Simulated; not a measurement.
Runs of the program on Pa. The structure is tetragonal, space group I4/mmm (No. 139). The conventional cell has a = 3.925 Å, b = 3.925 Å, c = 3.238 Å, α = 90.00°, β = 90.00°, γ = 90.00°. Pa (site symmetry 4/mmm) has 10 Pa at 3.21 to 3.24 Å as nearest neighbours.

```tsv
task	level	potentials or basis	U	k mesh	cutoff (eV)	smearing	points for each segment of the path	hubbard projectors	double counting	gap on the mesh (eV)	pressure (GPa)
band structure	r2SCAN	built-in PAW	-	8 × 8 × 8	500	fermi-dirac 0.05 eV	14	-	-	none	(a)
computed Hubbard U	r2SCAN+U	built-in PAW	Pa f U = 6 eV	7 × 7 × 7	500	methfessel-paxton 0.1 eV	-	all-electron-ortho-atomic	fll (the default)	-	(b)
projected density of states	LDA	built-in PAW earlier set	-	11 × 11 × 11	710	fermi-dirac 0.05 eV	-	-	-	none	-8.0
single point	PBEsol+D3(BJ)+U	built-in PAW	Pa f U = 8 eV	11 × 11 × 11	420	gaussian 0.1 eV	-	ortho-atomic (the default)	amf	none	0.9
band structure	PBEsol	built-in PAW	-	11 × 11 × 11	420	fermi-dirac 0.05 eV	14	-	-	none	-6.1
```

Alike in all rows: no spin polarisation; cell as given.

Task: Fill in the values left out.

Result: (a) -2.0; (b) 3.6.

Caveats: spin-orbit coupling is left out, which moves the levels of the heavy elements; the PAW data sets come from PBE, with cores solved anew for the run's functional, which leaves a small shift of forces and pressure; the magnetic or orbital state may not be the lowest (some runs); the U is typed as a test and isn't derived for this compound (some runs); the density of states is complete only up to the lowest level of the last band computed (some runs); U without spin polarisation on a metal has little footing (some runs).

A k mesh can miss the band edges, and the runs leave out spin-orbit coupling on Pa.

A gap of «none» marks a metal or a gap under the smearing width.

Not every run made on this cell is shown here.

Time and hardware: 5 timed runs behind this took 2.5 to 57 s of wall time each (median 4.9 s), on 2 threads of Arm Neoverse V1 or Arm Neoverse V2. Of these: PBEsol band structure, 2.5 s; PBEsol+D3(BJ)+U single point, 4.2 s; r2SCAN band structure, 4.9 s. Launch command of the longest: `dft run input.yaml --threads 2 --pin off --max-ram 5120MiB --backend cpu --events-out ev --progress --plain --runs-dir out`. Each time covers all that its run computed. The hosts were shared, so the times are rough. The program was a development build.
